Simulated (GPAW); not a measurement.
Crystal: TiPt.

```
CELL_PARAMETERS angstrom
3.19200 0.00000 0.00000
0.00000 3.19200 0.00000
0.00000 0.00000 3.19200
ATOMIC_POSITIONS crystal
Pt 0.00000 0.00000 0.00000
Ti 0.50000 0.50000 0.50000
```

- Program: GPAW 26.7.0
- Task: single point
- Functional: PBE
- Potentials or basis: GPAW PAW data sets (gpaw-data 1.2.1)
- Cutoff: 600 eV
- Basis: pw
- k mesh: 8 × 8 × 8
- Occupations: fermi-dirac, width 0.05 eV
- Spin: no spin polarisation

On this cell: pressure -2.0 GPa; largest force zero by symmetry; band gap on the k mesh none (metal or under the smearing width).

The same run follows on a disturbed copy (atoms moved at random, drawn with an rms of 0.05 Å):

```
CELL_PARAMETERS angstrom
3.19200 0.00000 0.00000
0.00000 3.19200 0.00000
0.00000 0.00000 3.19200
ATOMIC_POSITIONS crystal
Pt 0.99665 0.01319 0.99677
Ti 0.48754 0.51089 0.48628
```

**Question.** What does the disturbed cell give?

**Answer.** The energy (extrapolated to zero smearing) moves by +1.3 meV/atom; pressure -1.9 GPa; largest force 0.113 eV/Å; band gap on the k mesh none (metal or under the smearing width).

Forces in eV/Å, atoms in the order of the input:
```
Pt  -0.073 -0.019 -0.084
Ti   0.073  0.018  0.084
```

Of two timed runs behind this (PBE single point; inputs of 2 atoms), the shorter took 15 s of wall time and the longer 89 s, on one thread of Intel Xeon Platinum 8488C (Sapphire Rapids). The hosts were shared with other jobs.
